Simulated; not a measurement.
# Time and memory for K₃B₆BrO₁₀

```yaml
crystal:
  lattice:
    - [5.1079437797, 2.9490727162, 3.0196947158]
    - [-5.1079437797, 2.9490727162, 3.0196947158]
    - [0.0, -5.8981454324, 3.0196947158]
  atoms:
    - { symbol: K, position: [0.929961, 0.471832, 0.929961] }
    - { symbol: K, position: [0.471832, 0.929961, 0.929961] }
    - { symbol: K, position: [0.929961, 0.929961, 0.471832] }
    - { symbol: B, position: [0.358822, 0.621178, 0.358822] }
    - { symbol: B, position: [0.621178, 0.358822, 0.358822] }
    - { symbol: B, position: [0.358822, 0.358822, 0.621178] }
    - { symbol: B, position: [0.031209, 0.478318, 0.478318] }
    - { symbol: B, position: [0.478318, 0.031209, 0.478318] }
    - { symbol: B, position: [0.478318, 0.478318, 0.031209] }
    - { symbol: Br, position: [0.994648, 0.994648, 0.994648] }
    - { symbol: O, position: [0.48676, 0.48676, 0.825826] }
    - { symbol: O, position: [0.443215, 0.443215, 0.443215] }
    - { symbol: O, position: [0.825826, 0.48676, 0.48676] }
    - { symbol: O, position: [0.48676, 0.825826, 0.48676] }
    - { symbol: O, position: [0.366261, 0.600012, 0.135113] }
    - { symbol: O, position: [0.135113, 0.366261, 0.600012] }
    - { symbol: O, position: [0.600012, 0.135113, 0.366261] }
    - { symbol: O, position: [0.135113, 0.600012, 0.366261] }
    - { symbol: O, position: [0.366261, 0.135113, 0.600012] }
    - { symbol: O, position: [0.600012, 0.366261, 0.135113] }
kpoints:
  mp_grid: { grid: [4, 4, 4] }
scf:
  occupations: { method: fermi_dirac, width: 0.02 }
hamiltonian:
  xc: pbe
  pseudopotentials: { kind: paw }
output:
  forces: true
  stress: true
  populations: true
  efg:
    quadrupole_moments_barn: { K: 0.0603, B: 0.04059, Br: 0.2579, O: -0.02558 }
    contact_densities: true
  write_density: true
  write_potential: true
  elf: true
  volumetric_format: npy
```

```sh
dft run input.yaml --threads 1 --pin off --max-ram 2560MiB --backend cpu --events-out ev --progress --plain --runs-dir out
```

It runs on 1 thread of Arm Neoverse V1 (aarch64; 8 cores open to the job, memory cap 2.5 GiB, no GPU), a shared host with a load of 0.3 a core.

**Question.** How much time and memory should be set aside?

**Answer.** About 45 s of wall time (45 s of CPU time) and 0.54 GiB. The run holds 112 valence electrons in 76 bands, about 5315 plane waves a k-point and 13 irreducible k-points, and took 7 SCF iterations. Times on a shared host vary by tens of per cent.
